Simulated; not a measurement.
Si₃N₄ (P31c) from a database of computed structures, relaxed with r2SCAN. It is trigonal, P31c (No. 159); conventional cell a = 7.752 Å, c = 5.619 Å, 10.45 Å³ an atom. Si is surrounded by 4 N at 1.73–1.75 Å; Si is surrounded by 4 N at 1.72–1.74 Å; N is surrounded by 3 Si at 1.74–1.75 Å; N is surrounded by 3 Si at 1.73 Å; N is surrounded by 3 Si at 1.72–1.74 Å.

```cif
data_structure
_symmetry_space_group_name_H-M 'P 1'
_symmetry_Int_Tables_number 1
_cell_length_a 7.7523
_cell_length_b 7.7523
_cell_length_c 5.6193
_cell_angle_alpha 90.000
_cell_angle_beta 90.000
_cell_angle_gamma 120.000
_cell_volume 292.47
loop_
_atom_site_label
_atom_site_type_symbol
_atom_site_fract_x
_atom_site_fract_y
_atom_site_fract_z
_atom_site_occupancy
Si1 Si 0.08204 0.56957 0.19631 1
Si2 Si 0.48753 0.91796 0.19631 1
Si3 Si 0.91372 0.16716 0.98848 1
Si4 Si 0.56957 0.08204 0.69631 1
Si5 Si 0.08628 0.25344 0.48848 1
Si6 Si 0.16716 0.91372 0.48848 1
Si7 Si 0.43043 0.51247 0.19631 1
Si8 Si 0.74656 0.83284 0.48848 1
Si9 Si 0.91796 0.48753 0.69631 1
Si10 Si 0.51247 0.43043 0.69631 1
Si11 Si 0.83284 0.74656 0.98848 1
Si12 Si 0.25344 0.08628 0.98848 1
N1 N 0.34467 0.39021 0.46903 1
N2 N 0.04555 0.65533 0.46903 1
N3 N 0.39021 0.34467 0.96903 1
N4 N 0.60979 0.95445 0.46903 1
N5 N 0.00000 0.00000 0.98915 1
N6 N 0.99659 0.31481 0.73492 1
N7 N 0.00000 0.00000 0.48915 1
N8 N 0.66667 0.33333 0.64074 1
N9 N 0.68178 0.68519 0.23492 1
N10 N 0.65533 0.04555 0.96903 1
N11 N 0.95445 0.60979 0.96903 1
N12 N 0.33333 0.66667 0.14074 1
N13 N 0.00341 0.31822 0.23492 1
N14 N 0.31822 0.00341 0.73492 1
N15 N 0.68519 0.68178 0.73492 1
N16 N 0.31481 0.99659 0.23492 1
```

The questions ask for values computed with an electronic-structure code on this geometry. No spin polarisation and no zero-point or thermal motion.

Q: Is there a gap with PBE, and of what kind?

A: PBE gives an indirect gap of 4.73 eV, from K to Γ; the least direct gap is 4.79 eV at Γ.

Q: What does r2SCAN give for the gap (6×6×4 mesh)?

A: r2SCAN gives an indirect gap of 5.34 eV, from K to Γ; the least direct gap is 5.40 eV at Γ. The gap differs by +0.61 eV from PBE's.

Q: Estimate the gap with HSE06 on 3×3×4.

A: With HSE06 the valence top lies at M and the conduction bottom at Γ, 6.14 eV higher; the smallest vertical gap, at Γ, is 6.20 eV. The gap differs by +1.41 eV from PBE's.

Q: What do these levels agree on?

A: r2SCAN covers 43 % of the step from PBE to HSE06. Among these functionals the gap stays indirect.

The meshes of the hybrids are coarse, so their gaps aren't converged to the digits shown.

Cost: 6 timed runs behind this (inputs of 28 atoms) took 6.2 to 95 s of wall time each (median 9.9 s), on one NVIDIA H100 GPU, with 4 threads of AMD EPYC 7R13 (Zen 3). For example: PBE band structure, 6.2 s; r2SCAN single point, 8.1 s; PBE relaxation, 8.3 s; r2SCAN relaxation, 11 s; HSE06 single point, 81 s. This isn't a like-for-like benchmark. The hosts were shared, and the program was a development build.
